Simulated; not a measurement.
**ScS: settings compared**

Launch command:

```bash
dft run input.yaml --threads 1 --pin off --max-ram 2560MiB --backend cpu --events-out ev --progress --plain --runs-dir out
```

input.yaml:

```yaml
crystal:
  lattice:
    - [0.0, 2.620171, 2.620171]
    - [2.620171, 0.0, 2.620171]
    - [2.620171, 2.620171, 0.0]
  atoms:
    - { symbol: Sc, position: [0.5, 0.5, 0.5] }
    - { symbol: S, position: [0.0, 0.0, 0.0] }
  symmetry: { tolerance: 0.0003 }
kpoints:
  mp_grid: { grid: [6, 6, 6], shift: [0, 0, 0] }
magnetization:
  spin_polarized: false
scf:
  occupations: { method: fermi_dirac, width: 0.0199 }
hamiltonian:
  pseudopotentials: { kind: paw }
  xc: pbe
basis:
  ecutwfc: 420
output:
  forces: true
  stress: true
  eigenvalues: true
```

Origin of the cell: a database entry, scaled a little.

Output of this run (shortened):

```
SCF iter   1: F=—  HF=-3041.659965 eV  Δρ=8.00e-4  dr2=1.47e-4
SCF iter   2: F=—  HF=-3041.659262 eV  Δρ=3.89e-4  dr2=4.47e-5  defer=20
SCF iter   3: F=—  HF=-3041.659245 eV  Δρ=1.89e-4  dr2=7.80e-6  defer=20
SCF iter   4: F=—  HF=-3041.659270 eV  Δρ=2.42e-5  dr2=1.88e-7  defer=20
SCF iter   5: F=-3041.659270 eV  HF=-3041.659270 eV  Δρ=1.11e-5  dr2=6.29e-8  defer=20
SCF iter   6: F=-3041.659270 eV  HF=-3041.659270 eV  Δρ=4.05e-6  dr2=9.27e-9
SCF 1 converged in 6 iterations: F = -3041.659270 eV  dr2 = 9.27e-9
SCF converged after 6 iterations
Free energy (F): -3041.659270 eV
Harris-Foulkes:  -3041.659270 eV  (|F-HF|=6.89e-9)
Internal energy: -3041.657424 eV  (E = F + TS)
E sigma→0 (E₀):  -3041.658347 eV
Entropy (-TS):   -0.001846 eV (-0.923 meV/atom)
Fermi energy:    11.973352 eV
--- Per-component energies (eV) ---
  E_band       = -133.969684
  E_kinetic    = 372.291511
  E_local      = -880.500793  (includes V_loc(G=0)·N_el)
  E_nonlocal   = 110.609867
  E_hartree    = 302.457994
  E_xc         = -203.931571
  E_vxc        = -220.004335  (∫ρ·V_xc dr)
  E_paw        = -1555.971599  (= ΣΔE_a)
  E_vpaw       = -121.281535  (= ΣTr[D̂ρ^β])
  E_aug_tail   = 0.000011  (compensation charges beyond the density's cutoff)
  E_ewald      = -1186.612845
  E_smearing   = -0.001846  (= −TS)
  Σ components = -3041.659270   (vs F -3041.659270, Δ=0.00e0)
--- Forces (eV/Å), atoms counted from 1 ---
  atom   1  Sc     0.000000    -0.000000    -0.000000
  atom   2  S     -0.000000     0.000000    -0.000000
  max |Σ_I F_I| component: 0.0 eV/Å
--- Stress (GPa, compression-positive) ---
       -1.295347      -0.000000       0.000000
       -0.000000      -1.295347      -0.000000
        0.000000       0.000000      -1.295347
  P = ⅓ Tr σ = -1.2953 GPa (-12.953 kbar)
```

The same input was run again with these changes:

1. `scf.convergence.dr2_threshold` default → 1.0e-11
2. `kpoints.mp_grid.grid` [6, 6, 6] → [4, 4, 4]; `crystal.symmetry` { tolerance: 0.0003 } → { detect: false }
3. `crystal.atoms[0].symbol` Sc → sc; `scf.max_iter` default → 75

```tsv
run	end	SCF iterations	P (GPa)	max force component (eV/Å)	moment (μB)	ΔE(σ→0) (meV/atom)
base	converged	6	-1.30	0.000	–	0
1	converged	9	-1.30	0.000	–	0.00
2	converged	6	-1.15	0.000	–	11.34
3	input refused	0	–	–	–	–
```

Energies are compared only where functional, datasets, charge and starting cell are the same.

Not properties of the system: run 2 (too coarse or loose: `kpoints.mp_grid.grid` = [4, 4, 4]).

Caveats of the base run: no moments, though an odd count or open d shells may carry them; the k mesh is coarse if the cell is a metal.

The base run took 0.79 s of wall time on 1 CPU thread(s) of a shared host, from the program's own first density.
